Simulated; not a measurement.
# YbP (Fm-3m): a series of runs

Aim: see how the results for YbP move with the level of theory and the settings. Levels: SVWN5, PBE. Tasks: band structure, single point, equation of state.

Program: an electronic-structure code. These are calculated values, not measurements. Logs are shortened: lines on timing, memory, paths and dates and some standing lists are left out, and cuts for length are marked.

### 1 The structure

It takes space group Fm-3m (No. 225, cubic). Conventional cell: a = 5.551 Å, b = 5.551 Å, c = 5.551 Å, α = 90.00°, β = 90.00°, γ = 90.00°. Around Yb (site symmetry m-3m) lie 6 P at 2.78 Å. P (site symmetry m-3m) has 6 Yb at 2.78 Å as nearest neighbours.

### 2 Band structure, SVWN5, collinear spin, ferromagnetic start

input.yaml reads:

```yaml
crystal:
  lattice:
    - [0.0, 2.77575, 2.77575]
    - [2.77575, 0.0, 2.77575]
    - [2.77575, 2.77575, 0.0]
  atoms:
    - { symbol: Yb, position: [0.5, 0.5, 0.5], spin: 1.0 }
    - { symbol: P, position: [0.0, 0.0, 0.0] }
hamiltonian:
  xc: { exchange: slater, correlation: vwn5 }
  pseudopotentials: { kind: paw }
magnetization:
  spin_polarized: true
kpoints:
  mp_grid: { grid: [8, 8, 8] }
  band_path:
    path:
      - [[0.0, 0.0, 0.0], [0.5, 0.0, 0.5], [0.5, 0.25, 0.75], [0.375, 0.375, 0.75], [0.0, 0.0, 0.0], [0.5, 0.5, 0.5], [0.625, 0.25, 0.625], [0.5, 0.25, 0.75], [0.5, 0.5, 0.5], [0.375, 0.375, 0.75]]
      - [[0.625, 0.25, 0.625], [0.5, 0.0, 0.5]]
    npoints: 14
scf:
  occupations: { method: fermi_dirac, width: 0.05 }
  n_extra_bands: 6
output:
  forces: true
  stress: true
  eigenvalues: true
  fatbands: false
```

Potentials or basis: built-in PAW.

On the command line:

```console
> dft run input.yaml --threads 2 --pin off --max-ram 5120MiB --backend cpu --events-out ev --progress --plain --runs-dir out
```

Standard output:

```text
Warning: where an SCF of this run starts from atoms to list the orders of its open shells, Yb (site 0, from 0) starts with 0.44 μB on its 4f shell and 0.44 μB on its 5d shell, in the place of the 1.00 μB that the deck gives it: its open shells can hold no more by Hund's first rule. To start from spheres of the given moment, type scf.initial_density.shell_occupations: []
Warning: RAYON_NUM_THREADS=2 ignored (pool sized by the plan → 2); use --threads N
scf.n_extra_bands = 6 over 15 filled bands (N_el = 29.0): the run solves 21 bands
Engine: dft, aarch64-unknown-linux-gnu
Pseudopotentials: kind: paw
Pseudopotential: Yb, paw, valence charge 24, recommended cutoff 420 eV (normal), Yb.paw
Pseudopotential: P, paw, valence charge 5, recommended cutoff 420 eV (normal), P.paw
Functional definition: unnamed
  exchange = slater_x
  correlation = vwn5_c
Crystal: 2 atoms, lattice volume = 42.773 Å³
Basis set: ecut = 420 eV, 869 PW (Γ)
Bands: 21, of which v1, the nominal top of the filled ones, is band 15 counted from 1 (14 counted from 0)
Symmetry: 48 space group operations
Space group: Fm-3m (ITA 225), of the structure as read, at distance tolerance 3.5e-5 Å
Magnetic group: BNS 225.116 (UNI 1618), of the structure as read, at distance tolerance 3.5e-5 Å
k-points: 29 of 512
Non-local potential: Yb, projectors of the file, l = 0: 3, l = 1: 2, l = 2: 2, l = 3: 3
Non-local potential: P, projectors of the file, l = 0: 2, l = 1: 2, l = 2: 2
PAW form: soft (Blöchl's): semilocal exchange-correlation on the pseudo side does not see the compensation charge
PAW frozen core: Yb, regenerated for the run's functional, and the local potential with it (the file was generated under x = pbe(κ = 0.804, μ = 0.2195149727645171), c = pbe(β = 0.06672455060314922))
PAW frozen core: P, regenerated for the run's functional, and the local potential with it (the file was generated under x = pbe(κ = 0.804, μ = 0.2195149727645171), c = pbe(β = 0.06672455060314922))
PAW one-centre angular grid: Yb, 590 points (default); XC on 64 Gauss nodes
PAW one-centre angular grid: P, 110 points (default); XC on 64 Gauss nodes
Initial density: superposition of atomic densities (chi_scale 0.1, normalization cell)
Starting moments: Σ|m| = 1 μB on 1 of 2 sites
[... 15 lines left out ...]
SCF iter  11: F=—  HF=-14290.159373 eV  |F-HF|=—  |Δ(HF+E_count)|=   3.63e-6  Δρ=9.06e-6 (↑8.29e-6 ↓9.06e-6)  dr2=1.14e-7  dr2_m=3.84e-10  M=0.000 μB ∫|m|=0.000 μB  β_m=1.00  ethr=3.02e-8  ⟨swp⟩=2.1  Hψ=2102  notcnv=0  defer=74
SCF iter  12: F=—  HF=-14290.159373 eV  |F-HF|=—  |Δ(HF+E_count)|=   3.34e-7  Δρ=7.13e-6 (↑7.13e-6 ↓5.48e-6)  dr2=6.45e-8  dr2_m=2.90e-10  M=-0.000 μB ∫|m|=0.000 μB  β_m=1.00  ethr=3.93e-10  ⟨swp⟩=2.4  Hψ=2152  notcnv=0  defer=74
SCF iter  13: F=-14290.159373 eV  HF=-14290.159373 eV  |F-HF|=9.91e-10  |Δ(HF+E_count)|=   1.29e-7  Δρ=5.67e-7 (↑3.36e-7 ↓5.67e-7)  dr2=3.71e-10  dr2_m=1.12e-11  M=-0.000 μB ∫|m|=0.000 μB  ethr=2.22e-10  ⟨swp⟩=10.7  Hψ=7236  notcnv=0
SCF 1 converged in 13 iterations: F = -14290.159373 eV  dr2 = 3.71e-10
WARN: the starting moments were not kept: the SCF closed with an absolute magnetisation of 2.2e-5 μB, where they sum to 1 μB in size (1 site). That is at most 0.1 of that sum. Measured as dr2_m measures the in/out step, that magnetisation stands 9.3e-10 eV from none, at or under the dr2_threshold of 1.0e-7 eV: it is no larger than a step whose dr2_m would equal this threshold. The system may hold no moment; this SCF shows only that its start led to no more than that. To try another start: raise the starting moments (crystal.atoms[].spin, magnetization.per_species, magnetization.initial_magnetization, or on a non-collinear deck that types none of these the spinor_matrix: blocks that start its atoms; where the total moment is fixed, keep their sum and leave initial_magnetization as it is; typed ones take the place of any that the run laid by itself, positive ones on a crystal's lanthanoids without a Hubbard term where scf.initial_density.shell_occupations: [] is typed) or, if the notice of its spin-set hold's release reads "site moments contracting" or "site moments show no strong build", lengthen the hold (scf.mixing.spin_hold: { on: { confirm: 4 } }). Each may lead to a state that holds a moment. A second SCF, from the converged charge density, with the starting moments and any scf.initial_density.shell_occupations laid on it anew, would have followed, and was not run: the deck does not ask for one (magnetization.retry_lost_moments is false, the default). To let it run, set magnetization.retry_lost_moments: true and run the deck again, where that key's refused combinations let it; where memory then withholds it, that run's warning says so.
NSCF: frozen V_eff on 142 k-points
SCF converged after 13 iterations
Magnetization: -0.0000 μB (14.5000 up, 14.5000 down)
Absolute magnetization: 0.0000 μB (∫|ρ↑−ρ↓|, with the PAW one-centre terms)
Spin contamination: 0.0000 ħ² per cell (⟨S²⟩ above its minimum at these occupations)
Per-site moments (μB) at R_I (Å): [(-2.028307730886584e-5, 1.1449968750000001), (-1.7442963676208625e-6, 1.1449968750000001)]
Free energy (F): -14290.159373 eV
Harris-Foulkes:  -14290.159373 eV  (|F-HF|=9.91e-10)
Internal energy: -14290.127804 eV  (E = F + TS)
E sigma→0 (E₀):  -14290.143589 eV
Entropy (-TS):   -0.031569 eV (-15.784 meV/atom)
Fermi energy:    11.087691 eV
--- Per-component energies (eV) ---
  E_band       = 48.919703
  E_kinetic    = 436.075551
  E_local      = -6210.567432  (includes V_loc(G=0)·N_el)
  E_nonlocal   = 571.873157
  E_hartree    = 2699.726574
  E_xc         = -228.569251
  E_vxc        = -270.978568  (∫ρ·V_xc dr)
  E_paw        = -7648.132897  (= ΣΔE_a)
  E_vpaw       = 123.062129  (= ΣTr[D̂ρ^β])
  E_aug_tail   = 0.000005  (compensation charges beyond the density's cutoff)
  E_ewald      = -3912.841356
  E_core_change = 2.307844  (= ΣΔE_core)
  E_smearing   = -0.031569  (= −TS)
  E_closure    = 0.000000  (closes the sum)
  Σ components = -14290.159373   (vs F -14290.159373, Δ=0.00e0)
--- Forces (eV/Å), atoms counted from 1 ---
  atom   1  Yb     0.00000000    -0.00000000    -0.00000000
  atom   2  P     -0.00000000     0.00000000    -0.00000000
  max |Σ_I F_I| component: 9.49e-29 eV/Å
--- Stress (GPa, compression-positive) ---
       -3.932303       0.000000      -0.000000
        0.000000      -3.932303      -0.000000
       -0.000000       0.000000      -3.932303
  P = ⅓ Tr σ = -3.9323 GPa (-39.323 kbar)
--- Band table (eV; the first three rows and the last of 58) ---
  k-point 0 ↑: bands = ["-39.7838", "-11.9082", "-11.9082", "-11.9082", "0.8232", "10.3172", "10.3172", "10.3172", "10.7151", "10.7674", "10.7674", "10.7674", "12.6128", "12.6128", "12.6128", "13.8475", "13.8475", "13.8475", "14.7985", "14.7985", "16.0890"]
  k-point 1 ↑: bands = ["-39.7827", "-11.9466", "-11.9119", "-11.9119", "1.0422", "10.0949", "10.2905", "10.2905", "10.7174", "10.7530", "10.7530", "10.7679", "11.5482", "11.9223", "11.9223", "14.2233", "14.2233", "14.2298", "15.7564", "15.7564", "17.0797"]
  k-point 2 ↑: bands = ["-39.7800", "-12.0374", "-11.9209", "-11.9209", "1.6339", "8.9746", "10.1741", "10.1741", "10.7110", "10.7233", "10.7233", "10.7689", "10.8634", "11.1199", "11.1199", "14.5806", "15.0714", "15.0714", "17.5918", "17.5918", "18.7527"]
  k-point 28 ↓: bands = ["-39.7736", "-12.0542", "-12.0542", "-12.0001", "2.4963", "9.1426", "9.3244", "9.3244", "10.6705", "10.6705", "10.6994", "10.7127", "10.7127", "10.7970", "10.8692", "15.3986", "15.3986", "15.9493", "18.3090", "18.3743", "21.8270"]
```

Wall time 9.3 s (2 threads of Arm Neoverse N1, shared host); peak memory 0.36 GiB.

Results:

```yaml
Free_energy: -14290.1594 eV
Pressure: -3.9 GPa
Band_gap_on_the_k_mesh: none (metal or under the smearing width)
Net_moment: 0.00 μB per cell
Absolute_moment: 0.00 μB per cell
```

Levels at the corners of the path, in eV from the Fermi level:
Spin up:
```tsv
point	band 13	band 14	band 15	band 16	band 17	band 18
Γ	1.53	1.53	1.53	2.76	2.76	2.76
X	-0.29	0.47	0.47	0.49	4.45	5.08
W	-0.37	-0.29	-0.22	4.31	4.31	4.86
K	-0.35	-0.29	-0.05	2.51	5.78	6.43
Γ	1.53	1.53	1.53	2.76	2.76	2.76
L	-0.38	-0.32	-0.30	4.97	6.10	6.16
U	-0.35	-0.29	-0.05	2.51	5.78	6.43
W	-0.37	-0.29	-0.22	4.31	4.31	4.86
L	-0.38	-0.32	-0.30	4.97	6.10	6.16
K	-0.35	-0.29	-0.05	2.51	5.78	6.43
U	-0.35	-0.29	-0.05	2.51	5.78	6.43
X	-0.29	0.47	0.47	0.49	4.45	5.08
```
Spin down:
| point | band 11 | band 12 | band 13 | band 14 | band 15 | band 16 | band 17 | band 18 | band 19 | band 20 |
| --- | --- | --- | --- | --- | --- | --- | --- | --- | --- | --- |
| Γ | -0.32 | -0.32 | 1.53 | 1.53 | 1.53 | 2.76 | 2.76 | 2.76 | 3.71 | 3.71 |
| X | -0.38 | -0.38 | -0.29 | 0.47 | 0.47 | 0.49 | 4.45 | 5.08 | 7.26 | 7.26 |
| W | -0.39 | -0.37 | -0.37 | -0.29 | -0.22 | 4.31 | 4.31 | 4.86 | 7.22 | 7.29 |
| K | -0.39 | -0.38 | -0.35 | -0.29 | -0.05 | 2.51 | 5.78 | 6.43 | 6.62 | 6.88 |
| Γ | -0.32 | -0.32 | 1.53 | 1.53 | 1.53 | 2.76 | 2.76 | 2.76 | 3.71 | 3.71 |
| L | -0.42 | -0.38 | -0.38 | -0.32 | -0.30 | 4.97 | 6.10 | 6.16 | 6.16 | 8.31 |
| U | -0.39 | -0.38 | -0.35 | -0.29 | -0.05 | 2.51 | 5.78 | 6.43 | 6.62 | 6.88 |
| W | -0.39 | -0.37 | -0.37 | -0.29 | -0.22 | 4.31 | 4.31 | 4.86 | 7.22 | 7.29 |
| L | -0.42 | -0.38 | -0.38 | -0.32 | -0.30 | 4.97 | 6.10 | 6.16 | 6.16 | 8.31 |
| K | -0.39 | -0.38 | -0.35 | -0.29 | -0.05 | 2.51 | 5.78 | 6.43 | 6.62 | 6.88 |
| U | -0.39 | -0.38 | -0.35 | -0.29 | -0.05 | 2.51 | 5.78 | 6.43 | 6.62 | 6.88 |
| X | -0.38 | -0.38 | -0.29 | 0.47 | 0.47 | 0.49 | 4.45 | 5.08 | 7.26 | 7.26 |

Caveat: spin-orbit coupling is left out, which moves the levels of the heavy elements; without U or exact exchange the f levels are misplaced, which can close gaps and shift moments and volumes; the PAW data sets come from PBE, with cores solved anew for the run's functional, which leaves a small shift of forces and pressure; the starting moments weren't kept.

### 3 Single point, PBE, collinear spin, ferromagnetic start, 20.10 Å³/atom (volume scaled by 0.94)

input.yaml reads:

```yaml
crystal:
  lattice:
    - [0.0, 2.7190861413, 2.7190861413]
    - [2.7190861413, 0.0, 2.7190861413]
    - [2.7190861413, 2.7190861413, 0.0]
  atoms:
    - { symbol: Yb, position: [0.5, 0.5, 0.5], spin: 1.0 }
    - { symbol: P, position: [0.0, 0.0, 0.0] }
hamiltonian:
  xc: pbe
  pseudopotentials: { kind: paw, source: jth }
magnetization:
  spin_polarized: true
kpoints:
  mp_grid: { grid: [8, 8, 8] }
scf:
  occupations: { method: fermi_dirac, width: 0.05 }
output:
  forces: true
  stress: true
  eigenvalues: true
  write_density: true
  write_potential: true
  elf: true
  volumetric_format: npy
```

Potentials or basis: JTH PAW.

On the command line:

```console
> dft run input.yaml --threads 2 --pin off --max-ram 5120MiB --backend cpu --events-out ev --progress --plain --runs-dir out
```

It took 23 s on 2 threads of Arm Neoverse N1, shared host; peak memory 0.43 GiB.

It converged, with:

```
Free energy            : -14514.3985 eV
Pressure               : 9.4 GPa
Band gap on the k mesh : none (metal or under the smearing width)
Net moment             : -0.07 μB per cell
Absolute moment        : 0.07 μB per cell
Site moments           : Yb -0.06; P -0.00 μB
```

Caveat: spin-orbit coupling is left out, which moves the levels of the heavy elements; without U or exact exchange the f levels are misplaced, which can close gaps and shift moments and volumes; the starting moments weren't kept.

### 4 Single point, PBE, collinear spin, ferromagnetic start, 20.53 Å³/atom (volume scaled by 0.96)

input.yaml: that of step 3 with these lines changed.

```diff
@@ -2,5 +2,5 @@
   lattice:
-    - [0.0, 2.7190861413, 2.7190861413]
-    - [2.7190861413, 0.0, 2.7190861413]
-    - [2.7190861413, 2.7190861413, 0.0]
+    - [0.0, 2.7382352661, 2.7382352661]
+    - [2.7382352661, 0.0, 2.7382352661]
+    - [2.7382352661, 2.7382352661, 0.0]
   atoms:
@@ -21,5 +21 @@
   eigenvalues: true
-  write_density: true
-  write_potential: true
-  elf: true
-  volumetric_format: npy
```

On the command line:

```console
> dft run input.yaml --threads 2 --pin off --max-ram 5120MiB --backend cpu --events-out ev --progress --plain --runs-dir out
```

It took 15 s on 2 threads of Arm Neoverse N1, shared host; peak memory 0.42 GiB.

Results (log left out):

| Property | Result |
| --- | --- |
| Free energy | -14514.4428 eV |
| Pressure | 7.3 GPa |
| Band gap on the k mesh | none (metal or under the smearing width) |
| Net moment | 0.09 μB per cell |
| Absolute moment | 0.09 μB per cell |
| Site moments | Yb +0.08; P +0.00 μB |

Caveat: spin-orbit coupling is left out, which moves the levels of the heavy elements; without U or exact exchange the f levels are misplaced, which can close gaps and shift moments and volumes; the starting moments weren't kept.

### 5 Single point, PBE, collinear spin, ferromagnetic start, 20.96 Å³/atom (volume scaled by 0.98)

input.yaml: that of step 4 with these lines changed.

```diff
@@ -2,5 +2,5 @@
   lattice:
-    - [0.0, 2.7382352661, 2.7382352661]
-    - [2.7382352661, 0.0, 2.7382352661]
-    - [2.7382352661, 2.7382352661, 0.0]
+    - [0.0, 2.757120244, 2.757120244]
+    - [2.757120244, 0.0, 2.757120244]
+    - [2.757120244, 2.757120244, 0.0]
   atoms:
```

On the command line:

```console
> dft run input.yaml --threads 2 --pin off --max-ram 5120MiB --backend cpu --events-out ev --progress --plain --runs-dir out
```

Run time: 13 s. Hardware: 2 threads of Arm Neoverse N1, shared host; peak memory 0.43 GiB.

Results (log left out):

```yaml
Free_energy: -14514.4765 eV
Pressure: 5.4 GPa
Band_gap_on_the_k_mesh: none (metal or under the smearing width)
Net_moment: 0.10 μB per cell
Absolute_moment: 0.10 μB per cell
Site_moments: Yb +0.09; P +0.00 μB
```

Caveat: spin-orbit coupling is left out, which moves the levels of the heavy elements; without U or exact exchange the f levels are misplaced, which can close gaps and shift moments and volumes.

### 6 Single point, PBE, collinear spin, ferromagnetic start, 21.39 Å³/atom

input.yaml: that of step 5 with these lines changed.

```diff
@@ -2,5 +2,5 @@
   lattice:
-    - [0.0, 2.757120244, 2.757120244]
-    - [2.757120244, 0.0, 2.757120244]
-    - [2.757120244, 2.757120244, 0.0]
+    - [0.0, 2.77575, 2.77575]
+    - [2.77575, 0.0, 2.77575]
+    - [2.77575, 2.77575, 0.0]
   atoms:
```

Potentials or basis: JTH PAW.

On the command line:

```console
> dft run input.yaml --threads 2 --pin off --max-ram 5120MiB --backend cpu --events-out ev --progress --plain --runs-dir out
```

It took 14 s on 2 threads of Arm Neoverse N1, shared host; peak memory 0.44 GiB.

It converged, with:

- Free energy: -14514.5005 eV
- Pressure: 3.6 GPa
- Band gap on the k mesh: none (metal or under the smearing width)
- Net moment: 0.11 μB per cell
- Absolute moment: 0.11 μB per cell
- Site moments: Yb +0.10; P +0.01 μB

Caveat: spin-orbit coupling is left out, which moves the levels of the heavy elements; without U or exact exchange the f levels are misplaced, which can close gaps and shift moments and volumes.

### 7 Single point, PBE, collinear spin, ferromagnetic start, 21.81 Å³/atom (volume scaled by 1.02)

input.yaml: that of step 6 with these lines changed.

```diff
@@ -2,5 +2,5 @@
   lattice:
-    - [0.0, 2.77575, 2.77575]
-    - [2.77575, 0.0, 2.77575]
-    - [2.77575, 2.77575, 0.0]
+    - [0.0, 2.7941329861, 2.7941329861]
+    - [2.7941329861, 0.0, 2.7941329861]
+    - [2.7941329861, 2.7941329861, 0.0]
   atoms:
```

On the command line:

```console
> dft run input.yaml --threads 2 --pin off --max-ram 5120MiB --backend cpu --events-out ev --progress --plain --runs-dir out
```

Wall time 18 s (2 threads of Arm Neoverse N1, shared host); peak memory 0.43 GiB.

It converged, with:

```
Free energy            : -14514.5156 eV
Pressure               : 2.1 GPa
Band gap on the k mesh : none (metal or under the smearing width)
Net moment             : 0.12 μB per cell
Absolute moment        : 0.12 μB per cell
Site moments           : Yb +0.11; P +0.01 μB
```

Caveat: spin-orbit coupling is left out, which moves the levels of the heavy elements; without U or exact exchange the f levels are misplaced, which can close gaps and shift moments and volumes.

### 8 Single point, PBE, collinear spin, ferromagnetic start, 22.24 Å³/atom (volume scaled by 1.04)

input.yaml: that of step 7 with these lines changed.

```diff
@@ -2,5 +2,5 @@
   lattice:
-    - [0.0, 2.7941329861, 2.7941329861]
-    - [2.7941329861, 0.0, 2.7941329861]
-    - [2.7941329861, 2.7941329861, 0.0]
+    - [0.0, 2.8122772152, 2.8122772152]
+    - [2.8122772152, 0.0, 2.8122772152]
+    - [2.8122772152, 2.8122772152, 0.0]
   atoms:
@@ -21 +21,5 @@
   eigenvalues: true
+  write_density: true
+  write_potential: true
+  elf: true
+  volumetric_format: npy
```

On the command line:

```console
> dft run input.yaml --threads 2 --pin off --max-ram 5120MiB --backend cpu --events-out ev --progress --plain --runs-dir out
```

Run time: 23 s. Hardware: 2 threads of Arm Neoverse N1, shared host; peak memory 0.43 GiB.

It converged, with:

```
Free energy            : -14514.5227 eV
Pressure               : 0.6 GPa
Band gap on the k mesh : none (metal or under the smearing width)
Net moment             : -0.12 μB per cell
Absolute moment        : 0.12 μB per cell
Site moments           : Yb -0.11; P -0.01 μB
```

Caveat: spin-orbit coupling is left out, which moves the levels of the heavy elements; without U or exact exchange the f levels are misplaced, which can close gaps and shift moments and volumes.

### 9 Single point, PBE, collinear spin, ferromagnetic start, 22.67 Å³/atom (volume scaled by 1.06)

input.yaml: that of step 8 with these lines changed.

```diff
@@ -2,5 +2,5 @@
   lattice:
-    - [0.0, 2.8122772152, 2.8122772152]
-    - [2.8122772152, 0.0, 2.8122772152]
-    - [2.8122772152, 2.8122772152, 0.0]
+    - [0.0, 2.8301902918, 2.8301902918]
+    - [2.8301902918, 0.0, 2.8301902918]
+    - [2.8301902918, 2.8301902918, 0.0]
   atoms:
@@ -21,5 +21 @@
   eigenvalues: true
-  write_density: true
-  write_potential: true
-  elf: true
-  volumetric_format: npy
```

Potentials or basis: JTH PAW.

On the command line:

```console
> dft run input.yaml --threads 2 --pin off --max-ram 5120MiB --backend cpu --events-out ev --progress --plain --runs-dir out
```

Wall time 13 s (2 threads of Arm Neoverse N1, shared host); peak memory 0.43 GiB.

It converged, with:

| Item | Value |
| --- | --- |
| Free energy | -14514.5226 eV |
| Pressure | -0.7 GPa |
| Band gap on the k mesh | none (metal or under the smearing width) |
| Net moment | 0.12 μB per cell |
| Absolute moment | 0.12 μB per cell |
| Site moments | Yb +0.11; P +0.01 μB |

Caveat: spin-orbit coupling is left out, which moves the levels of the heavy elements; without U or exact exchange the f levels are misplaced, which can close gaps and shift moments and volumes.

### 10 Equation of state, PBE, collinear spin, ferromagnetic start

This step only gathers the single runs of the series.

Results:

| Property | Result |
| --- | --- |
| Equilibrium volume | 22.44 Å³/atom |
| Bulk modulus | 68 GPa |
| Pressure derivative of the bulk modulus | 4.0 |

Energy against volume, from the lowest point:
| volume (Å³/atom) | energy (meV/atom) |
| --- | --- |
| 20.103 | 62.11 |
| 20.531 | 39.94 |
| 20.959 | 23.11 |
| 21.387 | 11.14 |
| 21.814 | 3.57 |
| 22.242 | 0.00 |
| 22.670 | 0.07 |

Caveat: spin-orbit coupling is left out, which moves the levels of the heavy elements; without U or exact exchange the f levels are misplaced, which can close gaps and shift moments and volumes. The state reached can hang on the start; a lower one may exist.
